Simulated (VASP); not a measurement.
Crystal: SrHfO3.

```
O Sr Hf
1.0
     4.15651    0.00000    0.00000
     0.00000    4.15651    0.00000
     0.00000    0.00000    4.15651
O Sr Hf
3 1 1
Direct
  0.50000 0.00000 0.00000
  0.00000 0.50000 0.00000
  0.00000 0.00000 0.50000
  0.50000 0.50000 0.50000
  0.00000 0.00000 0.00000
```

```yaml
Program: VASP 6.6.1
Task: relaxation of cell and atoms
Functional: PBE
Potentials_or_basis: VASP PAW PBE potentials, release 64 (O, Sr_sv, Hf_pv)
Cutoff: 600 eV
k_mesh: 4 × 4 × 4
Occupations: fermi-dirac, width 0.1 eV
Spin: no spin polarisation
Hubbard_terms: Hf d U = 5.0 eV
```

At the start: pressure 4.3 GPa; volume 14.36 Å³/atom.

How do energy, volume and symmetry change on relaxing?

Over 3 steps the energy falls by 5.0 meV/atom and the volume is 14.75 Å³/atom (+2.7 %); space group Pm-3m (No. 221, to 0.05 Å).

The path:
```tsv
step	energy change (eV)	largest force (eV/Å)	pressure (GPa)	volume (Å³)
1	0.0000	0.0000	4.25	71.81
2	0.0014	0.0000	-3.97	75.85
3	-0.0252	0.0000	-0.01	73.76
```

Final structure:
```
O Sr Hf
1.0
     4.19384    0.00000    0.00000
     0.00000    4.19384    0.00000
     0.00000    0.00000    4.19384
O Sr Hf
3 1 1
Direct
  0.50000 0.00000 0.00000
  0.00000 0.50000 0.00000
  0.00000 0.00000 0.50000
  0.50000 0.50000 0.50000
  0.00000 0.00000 0.00000
```

Timing: the PBE+U cell relaxation behind this (5 atoms in its input) needed 31 s of wall time on one MPI rank of Intel Xeon 6975P-C (Granite Rapids). Launch command: `mpirun -np 1 vasp_std > vasp.out`. The host was shared with other jobs, which can slow a run.
